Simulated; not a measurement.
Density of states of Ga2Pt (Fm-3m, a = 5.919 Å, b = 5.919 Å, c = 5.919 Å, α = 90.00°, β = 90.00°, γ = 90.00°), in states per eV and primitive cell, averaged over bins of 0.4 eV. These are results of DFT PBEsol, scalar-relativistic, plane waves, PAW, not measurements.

Cutoff 420 eV; k points 12×12×12 on the computed 3-atom cell (Γ-centred); Gaussian smearing, width 0.10 eV; no spin polarisation.

The cell is relaxed at this level. The states (both spins) are summed by tetrahedra on a 18×18×18 mesh at the self-consistent density. Energies are bin centres; the table starts no lower than −8 eV and ends at 6 eV, or lower where the solved bands end.

It is a metal at this level.

```csv
E − E_F (eV),total,Ga 4p,Pt 5d,Ga 4s,Pt 6s
-7.85,0.62,0.18,0.08,0.29,0.07
-7.45,0.53,0.13,0.08,0.27,0.04
-7.05,1.32,0.32,0.22,0.74,0.02
-6.65,2.50,0.38,0.94,1.13,0.00
-6.25,0.97,0.17,0.48,0.30,0.01
-5.85,0.64,0.18,0.31,0.12,0.03
-5.45,0.63,0.23,0.28,0.07,0.04
-5.05,1.42,0.47,0.82,0.07,0.03
-4.65,4.58,1.08,3.37,0.05,0.03
-4.25,2.74,0.60,1.98,0.04,0.08
-3.85,3.31,0.60,2.47,0.09,0.11
-3.45,4.99,0.41,4.35,0.04,0.13
-3.05,4.32,0.29,3.78,0.08,0.12
-2.65,1.25,0.27,0.75,0.10,0.10
-2.25,0.87,0.29,0.38,0.10,0.07
-1.85,1.10,0.45,0.44,0.12,0.06
-1.45,1.00,0.46,0.33,0.12,0.05
-1.05,1.12,0.58,0.34,0.12,0.04
-0.65,1.27,0.70,0.36,0.13,0.03
-0.25,1.19,0.68,0.29,0.14,0.02
0.15,1.16,0.66,0.23,0.19,0.02
0.55,1.12,0.62,0.19,0.24,0.02
0.95,0.86,0.58,0.11,0.09,0.01
1.35,0.70,0.47,0.07,0.09,0.01
1.75,0.60,0.32,0.08,0.13,0.01
2.15,0.72,0.29,0.14,0.23,0.01
2.55,0.99,0.41,0.16,0.33,0.01
2.95,1.79,0.81,0.20,0.64,0.02
3.35,1.22,0.57,0.14,0.40,0.01
3.75,0.66,0.33,0.07,0.19,0.00
4.15,0.47,0.21,0.05,0.12,0.03
4.55,1.12,0.47,0.09,0.27,0.15
4.95,1.62,0.78,0.11,0.29,0.19
5.35,1.53,0.88,0.12,0.17,0.14
```

The columns after the total are the main Löwdin projections on the occupied valence shells of the potentials; 2 others are left out. The rest of the total lies in those, in shells that are empty in the free atom, which aren't projected, and between the atoms.

Spin-orbit coupling is left out, which matters for the bands of heavy elements.

Cost: 1 run of about 0.68 core-minutes, on Arm Neoverse V1 (shared hosts).